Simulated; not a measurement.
Set up this calculation, as the native input.

* Task: band structure
* Functional: r2SCAN
* Potentials or basis: all-electron LAPW, scalar-relativistic
* Cutoff: 223 eV (chosen from the basis error)
* Basis error allowed: 0.002 eV/atom
* k mesh: 7 × 7 × 7
* Occupations: fermi-dirac, width 0.05 eV
* Spin: no spin polarisation

Crystal: Ag3Au.

```xyz
4
Lattice="4.1111 0.0000 0.0000 0.0000 4.1111 0.0000 0.0000 0.0000 4.1111" Properties=species:S:1:pos:R:3 pbc="T T T"
Au    0.0000    0.0000    0.0000
Ag    2.0555    2.0555    0.0000
Ag    0.0000    2.0555    2.0555
Ag    2.0555    0.0000    2.0555
```

The cell comes from a database or a generator and needn't be the stable form of this composition.

The input as run:

input.yaml

```yaml
crystal:
  lattice:
    - [4.1110932, 0.0, 0.0]
    - [0.0, 4.1110932, 0.0]
    - [0.0, 0.0, 4.1110932]
  atoms:
    - { symbol: Au, position: [0.0, 0.0, 0.0] }
    - { symbol: Ag, position: [0.5, 0.5, 0.0] }
    - { symbol: Ag, position: [0.0, 0.5, 0.5] }
    - { symbol: Ag, position: [0.5, 0.0, 0.5] }
kpoints:
  mp_grid: { grid: [7, 7, 7] }
  band_path:
    path:
      - [0.0, 0.0, 0.0]
      - [0.0, 0.5, 0.0]
      - [0.5, 0.5, 0.0]
      - [0.0, 0.0, 0.0]
      - [0.5, 0.5, 0.5]
      - [0.0, 0.5, 0.0]
    npoints: 12
scf:
  occupations: { method: fermi_dirac, width: 0.05 }
hamiltonian:
  xc: r2scan
  pseudopotentials: { kind: all_electron, lapw: { basis_error: 0.002 } }
output:
  forces: true
  stress: true
  eigenvalues: true
```

Potentials or basis: all-electron LAPW, scalar-relativistic.

Launch:

```bash
$ dft run input.yaml --threads 2 --pin off --max-ram 8192MiB --backend cpu --events-out ev --progress --plain --runs-dir out
```

Results of the run:

The pressure is -0.2 GPa. The band gap along the path is none (metal or under the smearing width).

Caveat: spin-orbit coupling is left out, which moves the levels of the heavy elements.

Run time: 26 s on 2 threads of Intel(R) Xeon(R) Platinum 8259CL CPU @ 2.50GHz (Skylake/Cascade Lake), with other jobs on the host, peak memory 0.66 GiB.
